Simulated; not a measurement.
Level of theory: DFT PBE+D3(BJ), scalar-relativistic, plane waves, PAW. Settings: cutoff 420 eV, Γ-centred meshes spaced at most about 0.3 Å⁻¹, and about 0.25 Å⁻¹ or finer for metals (2π included), Gaussian smearing. No spin polarisation.

Each guess is relaxed in cell and atoms at zero pressure, on a coarse mesh first where it starts far from rest and then on a converged one. The steps can't lower the symmetry of the start, but it can rise. Energies are static (0 K, no zero-point motion).

Two unrelaxed guesses for TiAs:

A.

```
Ti As
1.0
     2.02574   -3.78000    0.00000
     2.02574    3.78000    0.00000
     0.00000    0.00000    4.05147
Ti As
1 1
Direct
  0.00000 0.00000 0.00000
  0.50000 0.50000 0.50000
```

B.

```
Ti As
1.0
     4.05147    0.00000    0.00000
     0.00000    4.05147    0.00000
     0.00000    0.00000    3.78000
Ti As
1 1
Direct
  0.00000 0.00000 0.00000
  0.50000 0.50000 0.00000
```

Question: Where do they end, and which end is lower?

Answer: A ends lower, by 0.44 eV/atom. A: Cmmm at 31.0 Å³/atom → Cmmm at 15.7 Å³/atom; B: P4/mmm at 31.0 Å³/atom → P4/mmm at 18.1 Å³/atom. Counting As atoms around Ti (those within 1.25 times the shortest such distance or 1.15 times the sum of covalent radii; a plus sign parts nearer from farther groups), the end of A has Ti 4+4 and the end of B has Ti 4. End of A. Conventional cell: a = 3.654 Å, b = 4.856 Å, c = 3.542 Å. Ti has 4 As at 2.54 Å and 4 As at 3.01 Å; As is surrounded by 4 Ti at 2.54 Å and 4 Ti at 3.01 Å. End of B. Conventional cell: a = 3.586 Å, c = 2.809 Å. Around Ti lie 4 As at 2.54 Å and 2 Ti at 2.81 Å; As has 4 Ti at 2.54 Å and 2 As at 2.81 Å.

Ends held by symmetry can be saddle points. Neither end is the lowest form computed: that has space group P6_3/mmc (No. 194), is reached from a Materials Project cell and lies 297 meV/atom below the better end. Some types were kept out of the candidates beforehand, so the set may lack a known form.
